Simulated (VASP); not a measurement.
# Can a plain input be trusted? Energy difference of two geometries, 10 materials

Plain means here: the program's defaults. The error is the difference from a run with the tightest settings of the same material.

| Material | Functional | Tolerance | Energy difference: error (meV/atom) | Worst error over its tolerance |
|---|---|---|---|---|
| AlN (F-43m) | PBE | energy difference within 0.5 meV/atom | 0.22 | 0.44 |
| CdF₂ (Fm-3m) | RPBE | energy difference within 0.125 meV/atom | 6.64 | 53 |
| PbO₂ (P4_2/mnm) | PBE | energy difference within 0.5 meV/atom | 0.16 | 0.33 |
| GaCo (Pm-3m) | r2SCAN | energy difference within 2.5 meV/atom | 4.4 | 1.7 |
| SrO (Fm-3m) | PBE | energy difference within 0.5 meV/atom | 0.60 | 1.2 |
| AgBr (Fm-3m) | PBEsol | energy difference within 0.5 meV/atom | 0.40 | 0.8 |
| BN (R3m) | PBE | energy difference within 0.5 meV/atom | 1.64 | 3.3 |
| AlN (P6_3mc) | revPBE | energy difference within 0.125 meV/atom | 0.10 | 0.83 |
| KNbO₃ (P4mm) | revPBE | energy difference within 0.5 meV/atom | 0.75 | 1.5 |
| Ir (P6_3/mmc) | LDA | energy difference within 0.125 meV/atom | 0.63 | 5.1 |

6 of the 10 plain inputs miss the tolerance; the largest miss is CdF₂ (Fm-3m), at 53 times it.

## A tuned input: CdF₂ (Fm-3m), energy difference of two geometries

RPBE, energy difference of two geometries; PAW potentials Cd, F (PBE set).

INCAR:
```
SYSTEM = CdF2
ALGO     = Normal         ! electronic algorithm
EDIFF    = 0.001          ! SCF threshold, eV
EFERMI   = MIDGAP       
ENCUT    = 700            ! plane-wave cutoff, eV
GGA      = RP             ! functional
GGA_COMPAT= .FALSE.      
ISIF     = 2              ! what is computed and relaxed
ISMEAR   = 0              ! smearing method
LASPH    = .TRUE.         ! aspherical terms in the spheres
LCHARG   = .FALSE.        ! write CHGCAR
LREAL    = .FALSE.        ! projectors in reciprocal space
LWAVE    = .FALSE.        ! write WAVECAR
NELM     = 120            ! most SCF steps
PREC     = Normal         ! precision mode
SIGMA    = 0.03           ! smearing width, eV
```

KPOINTS:
```
Automatic mesh
0
Gamma
  7 7 7
  0 0 0
```

POSCAR.step1:
```
CdF2
1.0
    0.0000000000      2.6940000000      2.6940000000
    2.6940000000      0.0000000000      2.6940000000
    2.6940000000      2.6940000000      0.0000000000
Cd F
1 2
Direct
    0.0000000000      0.0000000000      0.0000000000
    0.7500000000      0.7500000000      0.7500000000
    0.2500000000      0.2500000000      0.2500000000
```

POSCAR.step2:
```
CdF2
1.0
    0.0000000000      2.7294514339      2.7294514339
    2.7294514339      0.0000000000      2.7294514339
    2.7294514339      2.7294514339      0.0000000000
Cd F
1 2
Direct
    0.0000000000      0.0000000000      0.0000000000
    0.7500000000      0.7500000000      0.7500000000
    0.2500000000      0.2500000000      0.2500000000
```

Commands (each step's output is kept before the next begins):
```
cat potpaw_PBE.64/Cd/POTCAR potpaw_PBE.64/F/POTCAR > POTCAR
cp POSCAR.step1 POSCAR
mpirun -np 1 vasp_std > vasp.out
cp POSCAR.step2 POSCAR
mpirun -np 1 vasp_std > vasp.out
```

Wall time of the runs: PBEsol relaxation (2 atoms), 4.3 min on one MPI rank; LDA relaxation (2 atoms), 9.9 min on one MPI rank; revPBE relaxation (2 runs, 4 to 5 atoms), 13 to 16 min each on 1 to 2 MPI ranks; RPBE relaxation (3 atoms), 15 min on one MPI rank; PBE relaxation (4 runs, 2 to 6 atoms), 14 to 34 min each on 1 to 8 MPI ranks; r2SCAN relaxation (2 atoms), 35 min on 4 MPI ranks. They ran on various AMD EPYC and Intel Xeon processors. Each time covers all that its run computed. The hosts were shared with other jobs.
